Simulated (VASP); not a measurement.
Crystal: CrAgS2.

```
CELL_PARAMETERS angstrom
1.74870 1.00961 6.82700
-1.74870 1.00961 6.82700
0.00000 -2.01922 6.82700
ATOMIC_POSITIONS crystal
Cr 0.00000 0.00000 0.00000
Ag 0.15600 0.15600 0.15600
S 0.27130 0.27130 0.27130
S 0.73410 0.73410 0.73410
```

Base run:

```yaml
Program: VASP 6.6.1
Functional: PBEsol
Potentials_or_basis: VASP PAW PBE potentials, release 64 (Cr_pv, Ag, S)
Cutoff: 520 eV
k_mesh: 6 × 6 × 6
Occupations: gaussian, width 0.05 eV
Spin: collinear spin, twin_end start
Starting_moments: "[3.11, 0.02, -0.04, 0.01] μB"
Fixed_moment: 3.3 μB
Hubbard_terms: Cr d U = 3.0 eV, J = 0.7 eV
```

Its results: pressure -1.1 GPa; site moments Cr +3.06; Ag +0.03; S -0.04, +0.01 μB; largest force 0.402 eV/Å.

Task: The run is repeated on the same cell with these changes: fixed moment from 3.3 μB to 3 μB; moments at the start from [3.11, 0.02, -0.04, 0.01] to [2.99, -0.0, -0.08, -0.05]. What comes out?

Result: Pressure -1.7 GPa; site moments Cr +2.94; Ag +0.01; S -0.08, -0.04 μB; largest force 0.384 eV/Å.

Caveats: the PAW data sets were made with another functional, which shifts forces and pressure a little; the total moment is fixed, so each spin has its own Fermi level; a cell with one magnetic atom can't hold antiferromagnetic order, which such compounds often take.

Of two timed runs behind this (PBEsol+U single point; inputs of 4 atoms), the shorter needed 7.6 min of wall time and the longer 10 min, on one MPI rank of AMD EPYC 7R43 (Zen 3). Launch command: `mpirun -np 1 vasp_std > vasp.out`. The hosts were shared with other jobs.
